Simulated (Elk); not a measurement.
An Elk run on TmAs with settings drawn from a wide range, so not all are converged; totals and levels move with the basis, and no second program has checked them. These are results of DFT, AM05, all-electron APW+lo, Dirac cores, scalar-relativistic bands in Elk 11.2.3 with local patches, not measurements. Elk's input is in atomic units.

Command: `OMP_NUM_THREADS=1 elk`

```
tasks
  0
  110
  115
  15

xctype
  30

rgkmax
  9

gmaxvr
  16

lmaxapw
  8

lmaxo
  6

lmaxi
  3

nrmtscf
  1

nempty
  6

epspot
  1e-06

epsengy
  1e-05

maxscl
  60

swidth
  0.008

stype
  1

lradstp
  4

mixtype
  3

hmaxvr
  4

nxoapwlo
  1

reducebf
  0.5

spinpol
  .true.

tforce
  .true.

sppath
  './'

avec
  0.00000000000 5.41030089261 5.41030089261
  5.41030089261 0.00000000000 5.41030089261
  5.41030089261 5.41030089261 0.00000000000

atoms
  2
  'Tm.in'
  1
  0.500000000000 0.500000000000 0.500000000000   0.000 0.000 -0.500
  'As.in'
  1
  0.000000000000 0.000000000000 0.000000000000   0.000 0.000 0.000

ngridk
  5 5 5
```

Muffin-tin radii in the species files: As 2.30, Tm 2.68 bohr.

The cell is the one relaxed in the Materials Project (mp-1101), not relaxed further here; entries there can be hypothetical.

Task: What does the run give?

Result: It refused before any iteration.
```
Error(init0): requested spin-polarised run with spin-unpolarised
 exchange-correlation functional
```

Run time: the Elk run behind this (2 atoms in its input) lasted 0.02 s of wall time on one thread (processor not recorded).
